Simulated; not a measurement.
Wanted: the native input for a run.

```
Task                : single point
Functional          : PBEsol
Potentials or basis : built-in PAW
Cutoff              : 420 eV (not typed: the program's choice for these potentials)
k mesh              : 6 × 6 × 6
Occupations         : fermi-dirac, width 0.05 eV
Spin                : collinear spin, ferromagnetic start
Starting moments    : [0.0, 1.5, 1.5, 1.5, 0.0] μB
Fixed moment        : 4.5 μB
```

Cr3GaN:

```
Ga Cr N
1.0
     3.82920    0.00000    0.00000
     0.00000    3.82920    0.00000
     0.00000    0.00000    3.82920
Ga Cr N
1 3 1
Direct
  0.00000 0.00000 0.00000
  0.50000 0.50000 0.00000
  0.00000 0.50000 0.50000
  0.50000 0.00000 0.50000
  0.50000 0.50000 0.50000
```

The cell comes from a database or a generator and needn't be the stable form of this composition.

The input as run:

input.yaml

```yaml
crystal:
  lattice:
    - [3.829202, 0.0, 0.0]
    - [0.0, 3.829202, 0.0]
    - [0.0, 0.0, 3.829202]
  atoms:
    - { symbol: Ga, position: [0.0, 0.0, 0.0] }
    - { symbol: Cr, position: [0.5, 0.5, 0.0], spin: 1.5 }
    - { symbol: Cr, position: [0.0, 0.5, 0.5], spin: 1.5 }
    - { symbol: Cr, position: [0.5, 0.0, 0.5], spin: 1.5 }
    - { symbol: "N", position: [0.5, 0.5, 0.5] }
hamiltonian:
  xc: pbesol
  pseudopotentials: { kind: paw }
magnetization:
  spin_polarized: true
  initial_magnetization: 4.5
  spin_locking: { lock_magnetization: hard }
kpoints:
  mp_grid: { grid: [6, 6, 6] }
scf:
  occupations: { method: fermi_dirac, width: 0.05 }
  lower_state_search: "off"
output:
  forces: true
  stress: true
  eigenvalues: true
```

Potentials or basis: built-in PAW.

Launch:

```sh
$ dft run input.yaml --threads 2 --pin off --max-ram 5632MiB --backend cpu --events-out ev --progress --plain --runs-dir out
```

Results of the run:

* Pressure: -1.8 GPa
* Net moment: 4.50 μB per cell
* Absolute moment: 4.75 μB per cell
* Site moments: Ga -0.03; Cr +1.19; N -0.06 μB

Caveat: the total moment is fixed, so each spin has its own Fermi level; only a ferromagnetic start was run, and an antiferromagnetic order may lie lower in energy; the PAW data sets come from PBE, with cores solved anew for the run's functional, which leaves a small shift of forces and pressure; the thresholds are loose for stress.

Run time: 3.2 s on 2 threads of Arm Neoverse V2 (shared host), peak memory 0.38 GiB.
